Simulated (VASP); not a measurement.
# MoSe2 in VASP: band structure with PBE

Aim: the band structure of MoSe2 with PBE.

All numbers are computed with VASP 6.6.1; they aren't measurements. Logs are shortened: lines on timing, memory, paths and dates and some standing lists are left out, and cuts for length are marked.

### 1 Starting point

The cell holds a slab with vacuum, 12 atoms: a = 3.321 Å, b = 3.321 Å, c = 36.044 Å, α = 90.00°, β = 90.00°, γ = 120.00°.

### 2 Band structure, PBE

The input, POSCAR:

```
MoSe2
1.0
    3.3211509288      0.0000000000      0.0000000000
   -1.6605754644      2.8762010742      0.0000000000
    0.0000000000      0.0000000000     36.0444960177
Mo Se
4 8
Direct
    0.3333333333      0.6666666667      0.0944356100
    0.3333333333      0.6666666667      0.7174576900
    0.6666666667      0.3333333333      0.2825423100
    0.6666666667      0.3333333333      0.9055643900
    0.6666666667      0.3333333333      0.0485354700
    0.6666666667      0.3333333333      0.6716169100
    0.3333333333      0.6666666667      0.2366364000
    0.3333333333      0.6666666667      0.8596656100
    0.6666666667      0.3333333333      0.1403343900
    0.6666666667      0.3333333333      0.7633636000
    0.3333333333      0.6666666667      0.3283830900
    0.3333333333      0.6666666667      0.9514645300
```

The input, INCAR.step1:

```
  PREC = Accurate
  ENCUT = 520
  EDIFF = 1E-6
  ISMEAR = -1
  SIGMA = 0.05
  LREAL = F
  LASPH = T
  NELM = 100
  ALGO = Normal
  ISIF = 2
  LWAVE = F
  LCHARG = T
  LMAXMIX = 4
  GGA = PE
  NBANDS = 64
```

The input, KPOINTS.step1:

```
regular mesh
0
Gamma
  9 9 1
```

The input, INCAR.step2:

```
  PREC = Accurate
  ENCUT = 520
  EDIFF = 1E-6
  ISMEAR = 0
  SIGMA = 0.05
  LREAL = F
  LASPH = T
  NELM = 100
  ALGO = Normal
  ISIF = 2
  LWAVE = F
  LCHARG = F
  LMAXMIX = 4
  GGA = PE
  NBANDS = 64
  ICHARG = 11
```

The input, KPOINTS.step2:

```
path GMKGALHA,LM,KH
15
line-mode
reciprocal
 0.0000000000  0.0000000000  0.0000000000  G
 0.5000000000  0.0000000000  0.0000000000  M

 0.5000000000  0.0000000000  0.0000000000  M
 0.3333333333  0.3333333333  0.0000000000  K

 0.3333333333  0.3333333333  0.0000000000  K
 0.0000000000  0.0000000000  0.0000000000  G

 0.0000000000  0.0000000000  0.0000000000  G
 0.0000000000  0.0000000000  0.5000000000  A

 0.0000000000  0.0000000000  0.5000000000  A
 0.5000000000  0.0000000000  0.5000000000  L

 0.5000000000  0.0000000000  0.5000000000  L
 0.3333333333  0.3333333333  0.5000000000  H

 0.3333333333  0.3333333333  0.5000000000  H
 0.0000000000  0.0000000000  0.5000000000  A

 0.5000000000  0.0000000000  0.5000000000  L
 0.5000000000  0.0000000000  0.0000000000  M

 0.3333333333  0.3333333333  0.0000000000  K
 0.3333333333  0.3333333333  0.5000000000  H
```

Potentials or basis: VASP PAW PBE potentials, release 64 (Mo_sv, Se).

Launch:

```
> cat potpaw_PBE.64/Mo_sv/POTCAR potpaw_PBE.64/Se/POTCAR > POTCAR
> cp INCAR.step1 INCAR
> cp KPOINTS.step1 KPOINTS
> mpirun -np 1 vasp_std > vasp.out
> cp INCAR.step2 INCAR
> cp KPOINTS.step2 KPOINTS
> mpirun -np 1 vasp_std > vasp.out
```

OUTCAR:

```text
PREC = Accurate
   ENCUT = 520
   EDIFF = 1E-6
   ISMEAR = 0
   LREAL = F
   LASPH = T
   NELM = 100
   ISIF = 2
   GGA = PE
   ICHARG = 11

 ion  position               nearest neighbor table
   1  0.333  0.667  0.094-   9 2.53   9 2.53   9 2.53   5 2.53   5 2.53   5 2.53
   2  0.333  0.667  0.717-   6 2.53   6 2.53   6 2.53  10 2.53  10 2.53  10 2.53
   3  0.667  0.333  0.283-  11 2.53  11 2.53  11 2.53   7 2.53   7 2.53   7 2.53
   4  0.667  0.333  0.906-   8 2.53   8 2.53   8 2.53  12 2.53  12 2.53  12 2.53
   5  0.667  0.333  0.049-   1 2.53   1 2.53   1 2.53
   6  0.667  0.333  0.672-   2 2.53   2 2.53   2 2.53
   7  0.333  0.667  0.237-   3 2.53   3 2.53   3 2.53
   8  0.333  0.667  0.860-   4 2.53   4 2.53   4 2.53
   9  0.667  0.333  0.140-   1 2.53   1 2.53   1 2.53
  10  0.667  0.333  0.763-   2 2.53   2 2.53   2 2.53
  11  0.333  0.667  0.328-   3 2.53   3 2.53   3 2.53
  12  0.333  0.667  0.951-   4 2.53   4 2.53   4 2.53

  LATTYP: Found a hexagonal cell.
 ALAT       =     3.3211509288
 C/A-ratio  =    10.8530135457

  Lattice vectors:

 A1 = (   3.3211509288,   0.0000000000,   0.0000000000)
 A2 = (  -1.6605754644,   2.8762010742,   0.0000000000)
 A3 = (   0.0000000000,   0.0000000000,  36.0444960177)

Analysis of symmetry for initial positions (statically):
=====================================================================
 Subroutine PRICEL returns:
 Original cell was already a primitive cell.

 Routine SETGRP: Setting up the symmetry group for a
 hexagonal supercell.

 Subroutine GETGRP returns: Found 12 space group operations
 (whereof 12 operations were pure point group operations)
 out of a pool of 24 trial point group operations.

The static configuration has the point symmetry D_3d.

Analysis of symmetry for dynamics (positions and initial velocities):
=====================================================================
 Subroutine PRICEL returns:
 Original cell was already a primitive cell.

 Routine SETGRP: Setting up the symmetry group for a
 hexagonal supercell.

 Subroutine GETGRP returns: Found 12 space group operations
 (whereof 12 operations were pure point group operations)
 out of a pool of 24 trial point group operations.

The dynamic configuration has the point symmetry D_3d.

 Subroutine INISYM returns: Found 12 space group operations
 (whereof 12 operations are pure point group operations),
 and found     1 'primitive' translations

----------------------------------------------------------------------------------------

                                     Primitive cell

  volume of cell :     344.3078

  direct lattice vectors                    reciprocal lattice vectors
     3.321150929  0.000000000  0.000000000     0.301100438  0.173840419  0.000000000
    -1.660575464  2.876201074  0.000000000     0.000000000  0.347680838  0.000000000
     0.000000000  0.000000000 36.044496018     0.000000000  0.000000000  0.027743487

  length of vectors
     3.321150929  3.321150929 36.044496018     0.347680838  0.347680838  0.027743487

  position of ions in fractional coordinates (direct lattice)
     0.333333333  0.666666667  0.094435610
     0.333333333  0.666666667  0.717457690
     0.666666667  0.333333333  0.282542310
     0.666666667  0.333333333  0.905564390
     0.666666667  0.333333333  0.048535470
     0.666666667  0.333333333  0.671616910
     0.333333333  0.666666667  0.236636400
     0.333333333  0.666666667  0.859665610
     0.666666667  0.333333333  0.140334390
     0.666666667  0.333333333  0.763363600
     0.333333333  0.666666667  0.328383090
     0.333333333  0.666666667  0.951464530

  ion indices of the primitive-cell ions
   primitive index   ion index
                 1           1
                 2           2
                 3           3
                 4           4
                 5           5
                 6           6
                 7           7
                 8           8
                 9           9
                10          10
                11          11
                12          12

----------------------------------------------------------------------------------------

 KPOINTS: path GMKGALHA,LM,KH

Interpolating k-points between supplied coordinates.

 Line segments in fractional coordinates (reciprocal lattice):
    0.000000  0.000000  0.000000  ...  0.500000  0.000000  0.000000
    0.500000  0.000000  0.000000  ...  0.333333  0.333333  0.000000
    0.333333  0.333333  0.000000  ...  0.000000  0.000000  0.000000
    0.000000  0.000000  0.000000  ...  0.000000  0.000000  0.500000
    0.000000  0.000000  0.500000  ...  0.500000  0.000000  0.500000
    0.500000  0.000000  0.500000  ...  0.333333  0.333333  0.500000
    0.333333  0.333333  0.500000  ...  0.000000  0.000000  0.500000
    0.500000  0.000000  0.500000  ...  0.500000  0.000000  0.000000
    0.333333  0.333333  0.000000  ...  0.333333  0.333333  0.500000

 Generated    15 points on each line segment, for a total of    135 k-points:

 Following reciprocal coordinates:
            Coordinates               Weight
  0.000000  0.000000  0.000000      0.007407
  0.035714  0.000000  0.000000      0.007407
  0.071429  0.000000  0.000000      0.007407
  0.107143  0.000000  0.000000      0.007407
  0.142857  0.000000  0.000000      0.007407
  0.178571  0.000000  0.000000      0.007407
[... 16 lines left out ...]
  0.416667  0.166667  0.000000      0.007407
  0.404762  0.190476  0.000000      0.007407
 [... further k-points ...]
   k-points           NKPTS =    135   k-points in BZ     NKDIM =    135   number of bands    NBANDS=     64
   number of dos      NEDOS =    301   number of ions     NIONS =     12
   total plane-waves  NPLWV = 211680
   dimension x,y,z NGX =    28 NGY =   28 NGZ =  270
   dimension x,y,z NGXF=    56 NGYF=   56 NGZF=  540
   ions per type =               4   8
   NGX,Y,Z   is equivalent  to a cutoff of  14.02, 14.02, 12.45 a.u.
   NGXF,Y,Z  is equivalent  to a cutoff of  28.03, 28.03, 24.91 a.u.
 SYSTEM =  unknown system
   PREC   = accura    normal or accurate (medium, high low for compatibility)
   ISTART =      0    job   : 0-new  1-cont  2-samecut
   ICHARG =     11    charge: 1-file 2-atom 10-const
   ISPIN  =      1    spin polarized calculation?
   LNONCOLLINEAR =      F non collinear calculations
   LSORBIT =      F    spin-orbit coupling
   LASPH  =      T    aspherical Exc in radial PAW
   ENCUT  =  520.0 eV  38.22 Ry    6.18 a.u.   6.18  6.18 67.02*2*pi/ulx,y,z
   NELM   =    100;   NELMIN=  2; NELMDL=  0     # of ELM steps
   EDIFF  = 0.1E-05   stopping-criterion for ELM
   LREAL  =      F    real-space projection
   EDIFFG = 0.1E-04   stopping-criterion for IOM
   NSW    =      0    number of steps for IOM
   IBRION =     -1    ionic relax: 0-MD 1-quasi-New 2-CG
   NFREE  =      0    steps in history (QN), initial steepest desc. (CG)
   ISIF   =      2    stress and relaxation
   ISYM   =      2    0-nonsym 1-usesym 2-fastsym
   POTIM  = 0.5000    time-step for ionic-motion
   TEBEG  =    0.0;   TEEND  =   0.0 temperature during run
   PSTRESS=    0.0 pullay stress
   NELECT =     104.0000    total number of electrons
   NUPDOWN=      -1.0000    fix difference up-down
   EMIN   =  10.00;   EMAX   =-10.00  energy-range for DOS
   EFERMI =   0.00;   METHOD = LEGACY
   ISMEAR =     0;   SIGMA  =   0.05  broadening in eV -4-tet -1-fermi 0-gaus
   EFERMI_NEDOS =   21; number of points for ismear=-14 and -15
   IALGO  =     38    algorithm
   IMIX   =      4    mixing-type and parameters
     AMIX     =   0.40;   BMIX     =  1.00
     AMIX_MAG =   1.60;   BMIX_MAG =  1.00
  volume/ion in A,a.u.               =      28.69       193.63
  Fermi-wavevector in a.u.,A,eV,Ry     =   1.098425  2.075722 16.415934  1.206537
  Thomas-Fermi vector in A             =   2.234802
   LORBIT       =      0    0 simple, 1 ext, 2 COOP (PROOUT), +10 PAW based schemes
   GGA     = PE    functional components
   LHFCALC =     F    Hartree Fock is set to
   AEXX    =    0.0000 exact exchange contribution
   IVDW    =     0    specifies the selected vdW correction
   LEPSILON=     F    determine dielectric tensor
   LRPA    =     F    only Hartree local field effects (RPA)
 non-spin polarized calculation
 Gauss-broadening in eV      SIGMA  =   0.05
  energy-cutoff  :      520.00
  volume of cell :      344.31
 maximum number of plane-waves:      9326
 NGX is ok and might be reduce to    28

 number of electron     103.9999999 magnetization

 Free energy of the ion-electron system (eV)
  ---------------------------------------------------
  ext. energy  EPLUGINS =         0.00000000
  ---------------------------------------------------
  free energy    TOTEN  =       -78.20457307 eV

  energy without entropy =      -78.20457307  energy(sigma->0) =      -78.20457307

 E-fermi :   3.2711     XC(G=0):  -7.9666

 val. band max:        2.9070784762   @ k =   0.0000   0.0000   0.5000
 cond. band min:       4.0613575884   @ k =   0.1905   0.1905   0.5000
 fundamental gap:      1.1542791122
 Fermi energy:         3.2711015510

 k-point     1 :       0.0000    0.0000    0.0000
  band No.  band energies     occupation
      1     -58.1630      2.00000
      2     -58.1629      2.00000
      3     -58.1581      2.00000
      4     -58.1581      2.00000
      5     -32.3088      2.00000
      6     -32.3088      2.00000
[... 56 lines left out ...]
     63       5.7699      0.00000
     64       5.7870      0.00000

 k-point     2 :       0.0357    0.0000    0.0000
  band No.  band energies     occupation
      1     -58.1627      2.00000
      2     -58.1627      2.00000
      3     -58.1578      2.00000
      4     -58.1578      2.00000
      5     -32.3081      2.00000
      6     -32.3081      2.00000
[... 56 lines left out ...]
     63       5.7115      0.00000
     64       5.7497      0.00000

 k-point     3 :       0.0714    0.0000    0.0000
  band No.  band energies     occupation
      1     -58.1619      2.00000
      2     -58.1619      2.00000
      3     -58.1570      2.00000
      4     -58.1570      2.00000
      5     -32.3062      2.00000
      6     -32.3062      2.00000
[... 1396 lines left out ...]
     63       5.8487      0.00000
     64       5.9512      0.00000

 k-point    24 :       0.4048    0.1905    0.0000
  band No.  band energies     occupation
      1     -58.1400      2.00000
      2     -58.1400      2.00000
      3     -58.1351      2.00000
      4     -58.1351      2.00000
      5     -32.3692      2.00000
      6     -32.3692      2.00000
[... 56 lines left out ...]
     63       5.7301      0.00000
     64       5.8516      0.00000

 [... further k-points ...]
[... 5 lines left out ...]
  --------------------------------------------------------------------------------------
  -------------------------------------------------------------------------------------
  Total        8.9880634      8.9880634     24.8774096     -0.0000000      0.0000000     -0.0000000
  in kB       41.8244168     41.8244168    115.7627740     -0.0000000      0.0000000     -0.0000000
  external PRESSURE =      66.4705359 kB  Pullay stress =       0.0000000 kB

 VOLUME and BASIS-vectors are now :
 -----------------------------------------------------------------------------
  energy-cutoff  :      520.00
  volume of cell :      344.31
      direct lattice vectors                 reciprocal lattice vectors
     3.321150929  0.000000000  0.000000000     0.301100438  0.173840419  0.000000000
    -1.660575464  2.876201074  0.000000000     0.000000000  0.347680838  0.000000000
     0.000000000  0.000000000 36.044496018     0.000000000  0.000000000  0.027743487

 POSITION                                       TOTAL-FORCE (eV/Angst)
 -----------------------------------------------------------------------------------
     -0.00000      1.91747      3.40388         0.000000     -0.000000     -0.002990
     -0.00000      1.91747     25.86040        -0.000000     -0.000000     -0.033953
      1.66058      0.95873     10.18410        -0.000000      0.000000      0.033953
      1.66058      0.95873     32.64061         0.000000      0.000000      0.002990
      1.66058      0.95873      1.74944        -0.000000      0.000000     -0.324621
      1.66058      0.95873     24.20809         0.000000     -0.000000     -0.458471
     -0.00000      1.91747      8.52944         0.000000     -0.000000     -0.320618
     -0.00000      1.91747     30.98621         0.000000      0.000000     -0.317348
      1.66058      0.95873      5.05828         0.000000     -0.000000      0.317348
      1.66058      0.95873     27.51506        -0.000000      0.000000      0.320618
     -0.00000      1.91747     11.83640        -0.000000      0.000000      0.458471
     -0.00000      1.91747     34.29506         0.000000     -0.000000      0.324621
 -----------------------------------------------------------------------------------
    total drift:                                0.000000     -0.000000     -0.000000

  FREE ENERGIE OF THE ION-ELECTRON SYSTEM (eV)
  ---------------------------------------------------
  free  energy   TOTEN  =       -78.2045730671 eV

  energy  without entropy=      -78.2045730671  energy(sigma->0) =      -78.20457307
```

Run time: 27 min. Hardware: 1 thread of Intel Xeon 6975P-C (Granite Rapids), shared host; peak memory 2 GiB.

Results:

| Item | Value |
| --- | --- |
| Band gap on the k mesh | 1.18 eV, indirect (least direct gap 1.39 eV) |
| Band gap along the path | 1.15 eV, indirect (least direct gap 1.38 eV) |

Levels at the corners of the path, in eV from the valence-band top:
| point | band 49 | band 50 | band 51 | band 52 | band 53 | band 54 | band 55 | band 56 |
| --- | --- | --- | --- | --- | --- | --- | --- | --- |
| Γ | -0.67 | -0.36 | -0.12 | 0.00 | 2.58 | 2.59 | 2.59 | 2.60 |
| M | -0.94 | -0.93 | -0.92 | -0.91 | 1.60 | 1.61 | 1.62 | 1.63 |
| M | -0.94 | -0.93 | -0.92 | -0.91 | 1.60 | 1.61 | 1.62 | 1.63 |
| K | -0.30 | -0.27 | -0.24 | -0.21 | 1.17 | 1.17 | 1.18 | 1.18 |
| K | -0.30 | -0.27 | -0.24 | -0.21 | 1.17 | 1.17 | 1.18 | 1.18 |
| Γ | -0.67 | -0.36 | -0.12 | 0.00 | 2.58 | 2.59 | 2.59 | 2.60 |
| Γ | -0.67 | -0.36 | -0.12 | 0.00 | 2.58 | 2.58 | 2.59 | 2.59 |
| A | -0.67 | -0.36 | -0.12 | 0.00 | 2.58 | 2.58 | 2.59 | 2.59 |
| A | -0.67 | -0.36 | -0.12 | 0.00 | 2.58 | 2.58 | 2.59 | 2.60 |
| L | -0.94 | -0.93 | -0.92 | -0.91 | 1.60 | 1.61 | 1.62 | 1.63 |
| L | -0.94 | -0.93 | -0.92 | -0.91 | 1.60 | 1.61 | 1.62 | 1.63 |
| H | -0.30 | -0.27 | -0.24 | -0.21 | 1.17 | 1.17 | 1.18 | 1.18 |
| H | -0.30 | -0.27 | -0.24 | -0.21 | 1.17 | 1.17 | 1.18 | 1.18 |
| A | -0.67 | -0.36 | -0.12 | 0.00 | 2.58 | 2.58 | 2.59 | 2.60 |
| L | -0.94 | -0.93 | -0.92 | -0.91 | 1.60 | 1.61 | 1.62 | 1.63 |
| M | -0.94 | -0.93 | -0.92 | -0.91 | 1.60 | 1.61 | 1.62 | 1.63 |
| K | -0.30 | -0.27 | -0.24 | -0.21 | 1.17 | 1.17 | 1.18 | 1.18 |
| H | -0.30 | -0.27 | -0.24 | -0.21 | 1.17 | 1.17 | 1.18 | 1.18 |

Caveat: the log is that of the step along the path at fixed density, whose energy, stress, charges and moments have no meaning. Expect the measured gap to be larger: semilocal functionals such as PBE lack the derivative discontinuity.
